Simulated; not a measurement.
Band structure of ThSi$_{2}$

```xyz
3
Lattice="4.1360 0.0000 0.0000 -2.0680 3.5819 0.0000 0.0000 0.0000 4.1260" Properties=species:S:1:pos:R:3 pbc="T T T"
Th    0.0000    0.0000    0.0000
Si    0.0000    2.3879    2.0630
Si    2.0680    1.1940    2.0630
```

Atom numbers follow the list: Th1, Si2, Si3.

The cell is COD entry 2310354, as deposited and not checked against the literature; nothing was relaxed.

No spin–orbit coupling, which matters for the heavy atoms here.

The calculation used DFT, PBE, all-electron LAPW, scalar-relativistic.

The runs use a Γ-centred 9×9×8 k mesh, Fermi–Dirac smearing of 0.08 eV, basis error target 0.5 meV/atom, no spin polarisation.

Points in fractions of the reciprocal vectors of this cell: Γ (0, 0, 0), M (0.5, 0, 0), K (0.333, 0.333, 0), A (0, 0, 0.5), L (0.5, 0, 0.5), H (0.333, 0.333, 0.5). The path joins them by straight lines in the order Γ–M–K–Γ–A–L–H–A–L; legs that retrace an earlier one aren't tabulated. Energies are in eV from the Fermi level.

Metal or insulator at this level of theory?

No gap opens: metallic or semimetallic.

Tabulate bands 31 to 37, counted from the lowest band of the run, along the path.


```tsv
k (1/Å)	point	band 31	band 32	band 33	band 34	band 35	band 36	band 37
0.00	Γ	-3.58	-2.10	-2.07	-2.03	0.27	0.27	1.71
0.22		-3.56	-2.21	-1.92	-1.04	0.11	0.37	1.30
0.44		-3.56	-2.58	-2.09	-0.53	0.52	0.76	1.31
0.66		-3.59	-2.90	-2.75	-0.10	0.51	1.40	1.44
0.88	M	-3.61	-3.02	-3.02	-0.32	1.20	1.38	1.77
1.00		-4.26	-2.97	-2.41	-0.63	1.06	1.65	1.66
1.13		-5.09	-2.83	-1.59	-1.22	0.70	1.35	2.06
1.26		-5.78	-2.58	-1.79	-0.76	0.30	0.90	2.33
1.38	K	-6.06	-2.24	-2.24	-0.06	-0.06	0.54	2.46
1.64		-5.32	-2.72	-1.30	-0.80	-0.45	1.46	2.20
1.89		-4.19	-2.64	-1.52	-0.49	-0.08	0.63	1.81
2.14		-3.61	-2.26	-1.87	-0.82	-0.04	0.53	1.14
2.40	Γ	-3.58	-2.10	-2.07	-2.03	0.27	0.27	1.71
2.59		-3.50	-3.16	-1.96	-1.16	-0.09	-0.09	1.51
2.78		-3.30	-3.30	-1.62	-0.76	-0.76	-0.19	0.99
2.97		-3.05	-3.05	-1.27	-1.27	-1.10	0.41	0.41
3.16	A	-2.92	-2.92	-1.45	-1.45	-0.64	0.15	0.16
3.38		-4.19	-3.45	-1.12	-1.04	-0.69	0.40	0.66
3.60		-4.68	-4.13	-1.89	-0.75	0.61	1.00	1.81
3.82		-4.56	-3.89	-2.08	-0.38	1.59	1.68	2.13
4.03	L	-4.71	-3.71	-1.83	-0.22	1.79	2.03	2.22
4.16		-4.53	-3.57	-1.88	-0.12	1.68	1.98	2.21
4.29		-4.21	-3.20	-2.02	0.19	1.36	1.82	2.10
4.41		-3.99	-2.71	-2.20	0.68	0.96	1.55	1.98
4.54	H	-3.92	-2.37	-2.37	0.75	1.19	1.19	1.92
4.79		-4.03	-2.97	-2.49	0.31	1.26	1.32	2.18
5.05		-4.30	-4.00	-2.12	-0.51	0.62	1.18	2.05
5.30		-4.48	-3.52	-1.20	-1.07	-0.54	0.47	1.00
5.55	A	-2.92	-2.92	-1.45	-1.45	-0.64	0.15	0.16
```

Run time: the run behind this (3 atoms in its input) took 16 s of wall time on one thread (processor not recorded). The program was a development build.
